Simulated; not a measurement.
The system is MnIr.

```
CELL_PARAMETERS angstrom
2.72590 0.00000 0.00000
0.00000 2.72590 0.00000
0.00000 0.00000 3.64300
ATOMIC_POSITIONS crystal
Ir 0.00000 0.00000 0.00000
Mn 0.50000 0.50000 0.50000
```

Base run:

- Program: an electronic-structure code
- Functional: PBEsol
- Potentials or basis: all-electron LAPW, scalar-relativistic
- Cutoff: 280 eV (chosen from the basis error)
- Basis error allowed: 0.001 eV/atom
- k mesh: 7 × 7 × 6
- Occupations: fermi-dirac, width 0.05 eV
- Spin: collinear spin, ferrimagnetic start
- Starting moments: [0.6, -2.0] μB

Its results: band gap on the k mesh none (metal or under the smearing width); pressure -20.7 GPa.

Q: After a change of settings the same cell gave: band gap on the k mesh none (metal or under the smearing width); pressure -26.6 GPa. Which change was it?
A. spin from collinear spin, ferrimagnetic start to no spin polarisation
B. spin from collinear spin, ferrimagnetic start to collinear spin, antiferromagnetic start; moments at the start from [0.6, -2.0] to [0.6, -4.0]
C. spin from collinear spin, ferrimagnetic start to non-collinear spin, random start; moments at the start from [0.6, -2.0] to [-0.08, 0.01, -0.02, 0.26, -0.36, 0.96]
D. spin from collinear spin, ferrimagnetic start to collinear spin, ferromagnetic start; moments at the start from [0.6, -2.0] to [0.6, 4.0]

A: A.

Caveats: the k mesh is thin for a metal, which can move the energy by tens of meV per atom.

Timing: 7 timed runs behind this (PBEsol single point; inputs of 2 atoms) took 8 s to 2 min of wall time each (median 27 s), on 2 threads of Arm Neoverse V2. Launch command: `dft run input.yaml --threads 2 --pin off --max-ram 6144MiB --backend cpu --events-out ev --progress --plain --runs-dir out`. The hosts were shared, and the program was a development build.
